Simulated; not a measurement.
## CaSi₂: from λ and ω_log to T_c, calculated with an electronic-structure code

Space group P-3m1 (No. 164), 3 atoms in the cell of the first input below: a = 3.868 Å, b = 3.868 Å, c = 4.829 Å, α = 90.00°, β = 90.00°, γ = 120.00°.

The structure is a measured one, not always of the ambient phase, relaxed without spin–orbit coupling to zero pressure (pressure 0.0 GPa with this functional, without spin–orbit coupling). Functional: PBEsol.

Input:

```yaml
crystal:
  lattice:
    - [3.8679484151, 0.0, 0.0]
    - [-1.9339742075, 3.349741588, 0.0]
    - [0.0, 0.0, 4.8292583935]
  atoms:
    - { symbol: Ca, position: [0.0, 0.0, 0.0] }
    - { symbol: Si, position: [0.3333333333, 0.6666666667, 0.4137642026] }
    - { symbol: Si, position: [0.6666666667, 0.3333333333, 0.5862357974] }
basis:
  ecutwfc: 420
  ecutrho_ratio: 4
kpoints:
  mp_grid: { grid: [10, 10, 8] }
hamiltonian:
  xc: pbesol
scf:
  occupations: { method: methfessel_paxton, width: 0.2 }
output: {}
phonons:
  supercell: [2, 2, 2]
  qpath:
    path:
      - [[0.0, 0.0, 0.0], [0.5, 0.0, 0.0], [0.33333333, 0.33333333, 0.0], [0.0, 0.0, 0.0], [0.0, 0.0, 0.5], [0.5, 0.0, 0.5], [0.33333333, 0.33333333, 0.5], [0.0, 0.0, 0.5]]
      - [[0.5, 0.0, 0.5], [0.5, 0.0, 0.0]]
      - [[0.33333333, 0.33333333, 0.5], [0.33333333, 0.33333333, 0.0]]
    npoints: 6
  electrical_resistivity: { mesh: [20, 20, 16], temperatures: [50, 100, 200, 300, 500] }
  superconductivity: { mesh: [20, 20, 16], eliashberg_equations: false }
```

```bash
dft run input.yaml --threads 8 --pin off --max-ram 15360MiB --backend cpu --events-out ev --progress --plain --runs-dir out
```

Time: 4.4 min on 8 threads of Arm Neoverse N1, on a shared host, peak memory 3 GiB.

On the finest mesh λ = 0.2221, ω_log = 21.382 meV, N(E_F) = 0.295 states per eV, spin and cell. λ by mesh: 20×20×16 0.222, 10×10×8 0.217, 5×5×4 0.213. ω_log by mesh: 21.38, 22.31, 24.15 meV.

Question: What T_c does McMillan's formula in the Allen–Dynes form give for μ* = 0.10?

Answer: T_c = (ω_log/1.2) exp[−1.04(1+λ)/(λ − μ*(1+0.62λ))] = (248.13 K/1.2) × exp(−1.2710/0.1083) = a value under 10^-2 K, that is no superconductivity at this level.

Caveats: small supercell, couplings not converged in it.

The coupling is weak: λ is only about twice the Coulomb pseudopotential, so little net attraction remains and the exponential suppresses T_c almost completely. Refining the mesh raises λ slightly and lowers ω_log, which suggests that the finer sampling picks up more coupling to soft phonons, but the shift is far too small to change the verdict.

The likely origin is the bonding in the buckled silicon layers. In the Zintl picture, calcium donates its two valence electrons, and each silicon, now isoelectronic with phosphorus, forms three bonds and keeps a lone pair. Such an electron-precise network would be semiconducting but for band overlap, probably with Ca d states, which fits the low N(E_F) and leaves few carriers to couple to the lattice.

The result doesn't conflict with the superconductivity known in compressed CaSi₂, where the layers flatten towards an AlB₂-like arrangement and the π-type states change character; the zero-pressure calculation does not test that regime.
